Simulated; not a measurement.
Input and command of a calculation (plane waves; scalar-relativistic PAW potentials unless the input names others):

```yaml
crystal:
  lattice:
    - [7.14149551, 0.0, 0.0]
    - [0.0, 7.14149551, 0.0]
    - [0.0, 0.0, 7.14149551]
  atoms:
    - { symbol: Ca, position: [0.0, 0.0, 0.0] }
    - { symbol: Tl, position: [0.5, 0.5, 0.5] }
basis:
  ecutwfc: 420
kpoints:
  mp_grid: { grid: [12, 12, 12] }
hamiltonian:
  xc: pbe
scf:
  occupations: { method: gaussian, width: 0.1 }
  max_iter: 100
output:
  forces: true
  eigenvalues: true
  stress: true
```

```bash
dft run input.yaml --threads 1 --pin off --max-ram 2560MiB --backend cpu --events-out ev --progress --plain --runs-dir out
```

Abridged log:
```
Basis set: ecut = 420 eV, 7123 PW (Γ), exchange–correlation on 96×96×96 points (8 copies of the dense FFT grid, shifted against one another)
Bands: 16, of which v1, the nominal top of the filled ones, is band 12 counted from 1 (11 counted from 0)
Symmetry: 48 space group operations
k-points: 84 of 1728
SCF iter   1: F=—  HF=-13257.531310 eV  |F-HF|=—  |Δ(HF+E_count)|=         —  Δρ=1.87e-3  dr2=7.40e-2  ethr=1.77e-3  ⟨swp⟩=7.4  Hψ=8237  notcnv=0
SCF iter   2: F=—  HF=-13257.526031 eV  |F-HF|=—  |Δ(HF+E_count)|=   5.28e-3  Δρ=1.23e-3  dr2=2.82e-2  ethr=3.22e-4  ⟨swp⟩=2.1  Hψ=2436  notcnv=0
SCF iter   3: F=—  HF=-13257.539970 eV  |F-HF|=—  |Δ(HF+E_count)|=   1.39e-2  Δρ=9.80e-4  dr2=1.18e-2  ethr=1.23e-4  ⟨swp⟩=3.0  Hψ=2306  notcnv=0
SCF iter   4: F=—  HF=-13257.540978 eV  |F-HF|=—  |Δ(HF+E_count)|=   1.01e-3  Δρ=2.05e-4  dr2=8.64e-4  ethr=5.13e-5  ⟨swp⟩=2.0  Hψ=2015  notcnv=0
SCF iter   5: F=—  HF=-13257.541713 eV  |F-HF|=—  |Δ(HF+E_count)|=   7.35e-4  Δρ=6.49e-5  dr2=8.39e-5  ethr=3.76e-6  ⟨swp⟩=2.0  Hψ=1644  notcnv=0
SCF iter   6: F=—  HF=-13257.541792 eV  |F-HF|=—  |Δ(HF+E_count)|=   7.91e-5  Δρ=1.87e-5  dr2=7.37e-6  ethr=3.65e-7  ⟨swp⟩=2.0  Hψ=1558  notcnv=0
SCF iter   7: F=—  HF=-13257.541798 eV  |F-HF|=—  |Δ(HF+E_count)|=   5.84e-6  Δρ=5.46e-6  dr2=3.43e-7  ethr=3.21e-8  ⟨swp⟩=2.0  Hψ=1564  notcnv=0
SCF iter   8: F=-13257.541799 eV  HF=-13257.541799 eV  |F-HF|=2.91e-8  |Δ(HF+E_count)|=   8.90e-7  Δρ=2.19e-6  dr2=2.07e-8  ethr=4.35e-10  ⟨swp⟩=8.0  Hψ=6342  notcnv=0
SCF 1 converged in 8 iterations: F = -13257.541799 eV  dr2 = 2.07e-8
SCF converged after 8 iterations
Free energy (F): -13257.541799 eV
Harris-Foulkes:  -13257.541799 eV  (|F-HF|=2.91e-8)
Internal energy: -13257.498904 eV  (E = F + TS)
E sigma→0 (E₀):  -13257.520351 eV
Entropy (-TS):   -0.042894 eV (-21.447 meV/atom)
Fermi energy:    -0.526731 eV
--- Forces (eV/Å), atoms counted from 1 ---
  atom   1  Ca     0.00000000     0.00000000     0.00000000
  atom   2  Tl     0.00000000     0.00000000     0.00000000
--- Stress (GPa, compression-positive) ---
       -0.617675       0.000000       0.000000
        0.000000      -0.617675       0.000000
        0.000000       0.000000      -0.617675
  P = ⅓ Tr σ = -0.6177 GPa (-6.177 kbar)
```

Problem. The run was meant for a cell not far from equilibrium. What is wrong with this input?

Solution. The fault is a lattice typed in bohr (lattice vectors times 1.890). Setting it back cures it. The run converged all the same, with an energy at zero smearing 2.2 eV/atom above the reference's, pressure -0.62 GPa, largest force 0.000 eV/Å, no gap on the mesh, so convergence alone doesn't show that an input is right. A reference run of the cell with lattice vectors 3.7791 0.0000 0.0000; 0.0000 3.7791 0.0000; 0.0000 0.0000 3.7791 Å and the atoms in their places converged with pressure 3.67 GPa, largest force 0.000 eV/Å, no gap on the mesh.

The run took 19 s on 1 thread of Arm Neoverse V2 (shared host), peak memory 0.7 GiB.